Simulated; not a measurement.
**ZnSe: F on a Se site**

All numbers are calculated (PBEsol, collinear spin where a state has unpaired electrons to hold, no spin-orbit coupling; PAW set soft_2, 420 eV, k-mesh 2×2×2 shifted by half a step), not measured.

The relaxed host crystal (Kohn–Sham gap 1.24 eV over the whole zone):

```
Zn Se
1.0
     0.00000    2.81662    2.81662
     2.81662    0.00000    2.81662
     2.81662    2.81662    0.00000
Zn Se
1 1
Direct
  0.00000 0.00000 0.00000
  0.75000 0.75000 0.75000
```

Supercell of 32 atoms, rows of the matrix [[-1,3,-1],[3,-1,-1],[-1,-1,-1]] times the cell vectors; F on a Se site at (0.750, 0.750, 0.750) in fractions of the cell above. Atoms are relaxed at the host's cell; charged cells sit in a uniform background.

The defect was relaxed in the charges +1, 0. Distances from the F atom (Å), by shell of the perfect crystal:

| shell | perfect crystal | state A | state B |
| --- | --- | --- | --- |
| 4 Zn | 2.44 | 2.41 | 2.26 |

| state | moment of the cell (μB) | moment on F (μB) | gap of the cell on the mesh (eV) | carriers |
| --- | --- | --- | --- | --- |
| A | 0.00 | 0.00 | 2.15 | none in the bands |
| B | 0.50 | 0.01 | 0.00 | in a band of the host or near its edge |

On this mesh the host's own supercell has a gap of 3.15 eV.

Question: Which state has which charge?

Answer: A has charge +1; B has charge 0.

At charge 0 a carrier lies in a band of the host or at its edge (levels aligned by the semicore states), so it isn't shown to be bound to the defect (semilocal functionals spread carriers too far and can miss a bound one), and no level is taken from that state.

No formation energy is given, since the neutral cell holds a carrier in a band.

Caveats: semilocal functionals make gaps too small, which shifts levels too; small supercell, so energies and levels can be off by tenths of an eV; the atoms kept the symmetry of the start, so a distorted state could lie lower; F is far smaller than the atom it replaces and is held at the site's centre by symmetry, which is probably a saddle, so distances and energy may not be the defect's.

Run times: 6 of the runs behind this took 1.3 s to 1.9 min of wall time each (median 11 s), on 8 threads of Arm Neoverse V1. Among them: PBEsol cell relaxation (2 atoms), 2.2 s; PBEsol phonon run, 8.9 s; PBEsol single point (32 atoms), 14 s; PBEsol relaxation (2 runs, 32 atoms), 50 s to 1.9 min each. Launch command: `dft run input.yaml --threads 8 --pin off --max-ram 16384MiB --backend cpu --events-out ev --progress --plain --runs-dir out`. Each time covers all that its run computed. The machines were shared with other jobs. The program was a development build.
